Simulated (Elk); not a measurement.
**Yb: a sweep of one setting**

```yaml
crystal:
  lattice:
    - [0.00000, 2.74310, 2.74310]
    - [2.74310, 0.00000, 2.74310]
    - [2.74310, 2.74310, 0.00000]
  atoms:
    - { symbol: Yb, position: [0.00000, 0.00000, 0.00000] }
```

Conventional cell: a = 5.486 Å, b = 5.486 Å, c = 5.486 Å, α = 90.00°, β = 90.00°, γ = 90.00°. Yb (atom 1) has 12 Yb at 3.88 Å as nearest neighbours.

The cell comes from COD entry 9010997, which wasn't checked; take it as a given geometry.

Where the f shell is localised, expect the real compound to differ from this run without U.

No spin–orbit coupling, which matters for the heavy atoms here.

Sphere radii of the base run: Yb 2.80 bohr.

The calculation used DFT, PBE, all-electron APW+lo, Dirac cores, scalar-relativistic bands (Elk 11.2.3 with local patches).

Settings: a Γ-centred 10×10×10 k mesh, Fermi–Dirac smearing of 0.0816 eV, R·Kmax = 8 on the mean sphere radius, lmax = 10, no spin polarisation; no run of a second program bears this one out, and levels, gaps and moments can depend on Elk's basis and start. One setting is then changed at a time.

The energy still moves near the base value, so the base itself isn't converged in absolute energy; differences converge sooner.

```json
{"rgkmax": "8.0 (base)", "free energy less the base's (meV/atom)": "0.0", "Yb 1s below the Fermi level (eV)": "61166.99", "charge in the sphere of Yb (e)": "68.183", "loops": "21", "basis size at Γ": "147"}
{"rgkmax": "4", "free energy less the base's (meV/atom)": "5867", "Yb 1s below the Fermi level (eV)": "61166.73", "charge in the sphere of Yb (e)": "67.972", "loops": "20", "basis size at Γ": "49"}
{"rgkmax": "7", "free energy less the base's (meV/atom)": "277", "Yb 1s below the Fermi level (eV)": "61166.98", "charge in the sphere of Yb (e)": "68.167", "loops": "19", "basis size at Γ": "99"}
{"rgkmax": "9", "free energy less the base's (meV/atom)": "?", "Yb 1s below the Fermi level (eV)": "61166.99", "charge in the sphere of Yb (e)": "68.188", "loops": "19", "basis size at Γ": "203"}
{"rgkmax": "4.5", "free energy less the base's (meV/atom)": "?", "Yb 1s below the Fermi level (eV)": "61166.79", "charge in the sphere of Yb (e)": "68.010", "loops": "20", "basis size at Γ": "49"}
{"rgkmax": "8.5", "free energy less the base's (meV/atom)": "-56.4", "Yb 1s below the Fermi level (eV)": "61166.99", "charge in the sphere of Yb (e)": "68.186", "loops": "20", "basis size at Γ": "171"}
```

(1) Fill in "free energy less the base's (meV/atom)" for the row "4.5".

(2) What belongs in the row "9", column "free energy less the base's (meV/atom)"?

Results:

(1) 4119.

(2) -87.1.

Run times: 6 timed runs behind this needed 16 to 48 s of wall time each (median 27 s), on one thread of Arm Neoverse V2 (where recorded). Launch command of the longest: `OMP_NUM_THREADS=1 elk`. Some hosts were shared, so the times are rough.
